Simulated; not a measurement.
## Polymorphs of Rb3Sb

Method: DFT PBE, scalar-relativistic, plane waves, PAW. All cells share a 420 eV cutoff and Γ-centred k meshes spaced at most 0.3 Å⁻¹ (0.19 for metals, 2π included).

Temperature and zero-point effects are left out. Only the structures computed here compete, so a lower one can exist. For metals, differences of a few meV/atom aren't resolved. Spin–orbit coupling is left out. No run is spin-polarised.

```tsv
#	started from	space group	atoms	V (Å³/atom)	ΔE (meV/atom)	gap on mesh (eV)
1	database cell	P6_3/mmc (No. 194)	8	50.8	0	0.08
2	database cell	Fm-3m (No. 225)	4	45.0	33	0.42
3	A15 type	Pm-3n (No. 223)	8	46.0	50	0.25
4	anti-AlF3 type	R-3c (No. 167)	8	71.9	115	0.00
```

The lowest structure: Space group P6_3/mmc (No. 194), hexagonal, a = 6.421 Å, c = 11.376 Å. Around Rb on Wyckoff site b (2 atoms of the primitive cell) lie 3 Sb at 3.71 Å and 6 Rb at 4.18 Å; Rb on Wyckoff site f (4 atoms of the primitive cell) has 1 Sb at 3.76 Å, 1 Rb at 3.85 Å, 6 Rb at 4.14–4.18 Å and 3 Sb at 4.18 Å; Sb is coordinated by 5 Rb at 3.71–3.76 Å and 6 Rb at 4.18 Å. Its energy against the elements is -0.364 eV/atom. Energies over the elements count from the lowest elemental structures computed at the same level, with no empirical corrections.

```xyz
8
Lattice="6.4211 0.0000 0.0000 -3.2106 5.5608 0.0000 0.0000 0.0000 11.3755" Properties=species:S:1:pos:R:3 pbc="T T T"
Rb    0.0000    0.0000    2.8439
Rb    0.0000    0.0000    8.5316
Rb    0.0000    3.7072    6.6046
Rb    3.2106    1.8536    0.9168
Rb    3.2106    1.8536    4.7709
Rb    0.0000    3.7072   10.4587
Sb    0.0000    3.7072    2.8439
Sb    3.2106    1.8536    8.5316
```

The second: Space group Fm-3m (No. 225), cubic, a = 8.964 Å. Around Rb on Wyckoff site a (1 atom of the primitive cell) lie 8 Rb at 3.88 Å and 6 Sb at 4.48 Å; Rb on Wyckoff site c (2 atoms of the primitive cell) is coordinated by 4 Rb at 3.88 Å, 4 Sb at 3.88 Å and 6 Rb at 4.48 Å; Sb has 8 Rb at 3.88 Å and 6 Rb at 4.48 Å.

Task: Which structure would take over first under pressure, if all were incompressible?

Result: Number 2, Fm-3m (No. 225), has the least ΔE/ΔV: 33 meV/atom over 50.77 − 45.01 Å³/atom, about 0.91 GPa. This crude estimate ignores compression.

Timing: 11 of the runs behind this took 4.4 s to 8.8 min of wall time each (median 48 s), on 1 to 4 threads of various Arm Neoverse and Intel Xeon processors (where recorded). Launch command of the longest: `dft run input.yaml --threads 1 --pin off --max-ram 2560MiB --backend cpu --events-out ev --progress --plain --runs-dir out`. Some hosts were shared, so the times are rough. The program was a development build.
